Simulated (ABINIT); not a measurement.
YN:

```
Y N
1.0
     0.00000    2.43850    2.43850
     2.43850    0.00000    2.43850
     2.43850    2.43850    0.00000
Y N
1 1
Direct
  0.00000 0.00000 0.00000
  0.50000 0.50000 0.50000
```

Program: ABINIT 10.8.3 (patched build). Alike in all runs: no spin polarisation; cell as given.

Problem. Order these runs on this cell by their pressure, lowest first.
A. level r2SCAN; potentials or basis JTH PAW PBE v2.0; k mesh 9 × 9 × 9; cutoff (eV) 844; smearing fermi-dirac 0.05 eV; fine-grid cutoff 1442.2 eV
B. level LDA; potentials or basis JTH PAW LDA v2.0; k mesh 9 × 9 × 9; cutoff (eV) 707; smearing fermi-dirac 0.05 eV; fine-grid cutoff 1306.15 eV
C. level PBEsol; potentials or basis JTH PAW PBE v2.0; k mesh 9 × 9 × 9; cutoff (eV) 707; smearing fermi-dirac 0.05 eV; fine-grid cutoff 1306.15 eV
D. level HSE06; potentials or basis PseudoDojo NC SR PBE v0.4.1 standard; k mesh 6 × 6 × 6; cutoff (eV) 952; smearing fixed; most SCF steps 60

Solution. B (-6.1 GPa), C (-2.2 GPa), D (0.9 GPa), A (4.2 GPa).

Caveats: the PAW data sets were made with another functional, which shifts forces and pressure a little (some runs); Libxc's HSE differs a little from that of other programs (some runs); the potentials were made for another functional, which shifts forces and pressure (some runs).

Runs at the PBE level aren't shown here.

Wall times with 2 atoms in the input: LDA band structure, 44 s on one thread; PBEsol band structure, 50 s on one thread; r2SCAN band structure, 4.4 min on one thread; HSE06 single point, 46 min on 8 MPI ranks. They ran on Arm Neoverse N1 or Arm Neoverse V2. The times give a sense of scale, and aren't a controlled comparison. The hosts were shared with other jobs, which can slow a run.
